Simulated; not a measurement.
Li2Se with phosphorus replacing Se: do the settings matter for the field gradients?

Cell: a supercell of Li2Se (antifluorite type, Fm-3m) built from a Materials Project structure (computed, not necessarily an observed phase), with all atoms left at the host's positions.

Space group Fm-3m (No. 225); a = 11.9042 Å.

| site | Wyckoff | site symmetry | x | y | z |
| --- | --- | --- | --- | --- | --- |
| Li1 | 32f | .3m | 0.3750 | 0.3750 | 0.3750 |
| Li4 | 32f | .3m | 0.8750 | 0.6250 | 0.6250 |
| P | 4a | m-3m | 0.0000 | 0.0000 | 0.0000 |
| Se18 | 24d | m.mm | 0.2500 | 0.2500 | 0.0000 |
| Se24 | 4b | m-3m | 0.5000 | 0.5000 | 0.5000 |

One atom of each set is listed; the run and its k-mesh use a cell of 24 atoms with edges of 8.42, 8.42, 8.42 Å.

Reference run. Method: Kohn–Sham DFT, PBE, plane waves and PAW, scalar-relativistic, 420 eV cutoff, Γ-centred 3×3×3 k-points, Fermi–Dirac smearing 0.01 eV, cell charge -1.

Q: The input is changed as follows: `kpoints.mp_grid.grid`: [3, 3, 3] → [3, 2, 4]; `scf.max_iter`: not typed → 75. What happens to V_zz (10²¹ V/m²) and η?

A: 

| site | V_zz reference | η reference | V_zz changed | η changed |
| --- | --- | --- | --- | --- |
| Li4 | -0.11 | 0.00 | -0.11 | 0.02 |
| P | 0.00 | – | -0.12 | 0.16 |
| Se18 | -4.21 | 0.07 | -4.18 | 0.09 |
| Se19 | -4.21 | 0.07 | -4.46 | 0.06 |
| Se21 | -4.21 | 0.07 | -4.21 | 0.10 |
| Se22 | -4.21 | 0.07 | -4.13 | 0.01 |
| Se24 | 0.00 | – | -0.15 | 0.12 |

The largest change of V_zz is on Se19, from -4.21 to -4.46. In per cent, |V_zz| changes by -2 to +6 on Se (all sites that start above 0.5). Sites with |V_zz| of 0.02 or less aren't listed. Symmetry makes η zero on Li4; the changed mesh lacks the crystal's symmetry, and the η that it gives there is an artefact. SCF iterations: 8 and 9. New warnings: symmetry narrowed by mesh. The changed input holds a mesh that breaks the symmetry, so its numbers aren't properties of the crystal.

On the reference run: The defect repeats with the cell of 24 atoms, so it feels its images: sites between two images don't show the values beside a lone defect, and zeros or small values of η there can come from the images' arrangement. A uniform background compensates the cell's charge. With these PAW files V_zz is typically within 2 to 3 % of all-electron values, but misses above 10 % occur on Li. The neighbours have not yet relaxed around the defect (largest force 0.58 eV/Å), so a real crystal will differ.

Timing: of two timed runs behind this (inputs of 24 atoms), the shorter took 11 s of wall time and the longer 30 s, on one thread of AMD EPYC 9R45 (Zen 5). Launch command: `dft run input.yaml --threads 1 --pin off --max-ram 2560MiB --backend cpu --events-out ev --progress --plain --runs-dir out`. The machines were shared, so the times are rough. The program was a development build.
